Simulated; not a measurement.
All numbers below come from DFT PBE, scalar-relativistic, plane waves, PAW. Settings: cutoff 420 eV, Γ-centred meshes spaced at most about 0.3 Å⁻¹ (2π included), Gaussian smearing. No spin polarisation.

Each guess is relaxed in cell and atoms at zero pressure, on a coarse mesh first where it starts far from rest and then on a converged one. The steps can't lower the symmetry of the start, but it can rise. Energies are static (0 K, no zero-point motion).

This guess for SnSe isn't its lowest structure:

```xyz
2
Lattice="0.0000 3.1212 3.1212 3.1212 0.0000 3.1212 3.1212 3.1212 0.0000" Properties=species:S:1:pos:R:3 pbc="T T T"
Sn    0.0000    0.0000    0.0000
Se    4.6817    4.6817    4.6817
```

Question: Where does the relaxation end?

Answer: F-43m at 30.4 Å³/atom → F-43m (zinc blende type) at 39.0 Å³/atom. Conventional cell: a = 6.782 Å. Sn has 4 Se at 2.94 Å; around Se lie 4 Sn at 2.94 Å.

```
Sn Se
1.0
     0.00000    3.39084    3.39084
     3.39084    0.00000    3.39084
     3.39084    3.39084    0.00000
Sn Se
1 1
Direct
  0.00000 0.00000 0.00000
  0.75000 0.75000 0.75000
```

Question: Compare it with the lowest SnSe structure at this level.

Answer: It lies 236 meV/atom above the lowest of the 10 forms computed, a structure that the Crystallography Open Database (COD) lists, of the GeS type. Space group Pnma (No. 62), orthorhombic, a = 11.785 Å, b = 4.205 Å, c = 4.567 Å. Sn has 3 Se at 2.79–2.82 Å and 3 Se at 3.44–3.54 Å; Se has 3 Sn at 2.79–2.82 Å. That form has 28.3 Å³/atom and a gap of 0.67 eV on its mesh; the guess's end has 0.12 eV. Counting Se atoms around Sn (those within 1.25 times the shortest such distance or 1.15 times the sum of covalent radii; a plus sign parts nearer from farther groups), the guess's end has Sn 4 and the lowest form has Sn 3+3. Another listed form, in Fm-3m, lies only 5 meV/atom higher, within the functional's error.

Weakly bound directions are ill-defined at this level, which has no dispersion term (Pnma), and this can change margins and order among such cells. Kohn–Sham gaps at this level usually fall short of measured ones. Some types were kept out of the candidates beforehand, so the set may lack a known form.

The guess keeps its tetrahedral network but swells strongly, and ends well above the GeS-type form, which is also the known ambient structure of SnSe. The electron count explains why. Sn(II) keeps its 5s pair, so SnSe has two more valence electrons per formula unit than the octet that suits zinc blende. These occupy states with Sn 5s–Se antibonding character, which probably drives the expansion and the long 2.94 Å contacts.

In Pnma, the off-centre Sn site lets 5p character mix into these states, giving three short bonds and a lone pair directed towards the longer contacts. This off-centring can't account for most of the 236 meV/atom, however, since the cubic Fm-3m form lies only 5 meV/atom above Pnma. The larger penalty probably comes from the tetrahedral network itself, which suits p-dominated bonding near right angles poorly. The result argues against zinc blende as the ground state, but doesn't show whether it is a local minimum against symmetry-breaking distortions.
